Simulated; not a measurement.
**From the elastic tensor of AlN at 11 GPa (stress–strain coefficients) to moduli and sound speeds**

These are results of an electronic-structure code, DFT PBEsol, scalar-relativistic, plane waves, PAW, not measurements. Settings: 420 eV plane-wave cutoff, Γ-centred 12×12×6 mesh, fixed occupations. No spin polarisation.

Symmetry: P6_3mc, No. 186, hexagonal system. The conventional cell has a = 3.066 Å, b = 3.066 Å, c = 4.888 Å, α = 90.00°, β = 90.00°, γ = 120.00°. Around Al (site symmetry 3m) lie 4 N at 1.86 to 1.87 Å. N (site symmetry 3m) is surrounded by 4 Al at 1.86 to 1.87 Å.

Relaxed-ion constants (GPa, on the Cartesian axes of the calculation):
```
421.1 181.2 149.3   0.0   0.0   0.0
181.2 421.1 149.3   0.0   0.0   0.0
149.3 149.3 380.8   0.0   0.0   0.0
  0.0   0.0   0.0 113.8   0.0   0.0
  0.0   0.0   0.0   0.0 113.8   0.0
  0.0   0.0   0.0   0.0   0.0 120.0
```

Density 3.420 g/cm³; 4 atoms in 39.81 Å³.

The values that follow are for a polycrystal of randomly turned grains, by Hill's mean where one number stands.

With S = C⁻¹: B_V = (C11+C22+C33+2(C12+C13+C23))/9, G_V = (C11+C22+C33−C12−C13−C23+3(C44+C55+C66))/15, 1/B_R = S11+S22+S33+2(S12+S13+S23), 15/G_R = 4(S11+S22+S33−S12−S13−S23)+3(S44+S55+S66); Hill is their mean. Then v_l = √((B+4G/3)/ρ), v_t = √(G/ρ), v_m = [(2/v_t³+1/v_l³)/3]^(−1/3) and Θ = (ħ/k_B)·v_m·(6π²n/V)^(1/3) for n atoms in the volume V; E = 9BG/(3B+G), ν = (3B−2G)/(2(3B+G)) and A^U = 5G_V/G_R + B_V/B_R − 6.

```
Bulk modulus, Voigt / Reuss / Hill          : 242.5 / 241.0 / 241.7 GPa
Shear modulus, Voigt / Reuss / Hill         : 119.0 / 118.7 / 118.9 GPa
Young's modulus                             : 306 GPa
Poisson ratio                               : 0.289
Pugh ratio B/G                              : 2.03
Universal anisotropy index                  : 0.02
Longitudinal and transverse sound speeds    : 10818 and 5896 m/s
Debye temperature from the mean sound speed : 910 K
```

Cost: 1 run of about 2.2 core-minutes, on Intel Xeon 6975P-C (Granite Rapids) (shared hosts).

Compressed wurtzite AlN remains a stiff tetrahedral network, but it resists volume change much better than shear. Compression shortens the strong, polar Al–N bonds and raises the bulk modulus, whereas shear can be taken up largely by bending bond angles in the open fourfold framework, with internal displacements of the two sublattices helping. The Pugh ratio of 2.03 probably reflects this imbalance under pressure and shouldn't be read as ductility: AlN is a brittle ceramic, and plasticity depends on dislocation motion and fracture rather than on elastic moduli alone.

The very small universal anisotropy index follows mainly from the similar shear constants, 113.8 and 120.0 GPa. It doesn't make the crystal isotropic, since C11 clearly exceeds C33 and the basal plane is stiffer than the polar axis. The tensor satisfies the elastic stability conditions for a hexagonal crystal, so the lattice withstands small homogeneous strains, but this doesn't settle whether wurtzite or the denser rocksalt phase is thermodynamically favoured at this pressure.
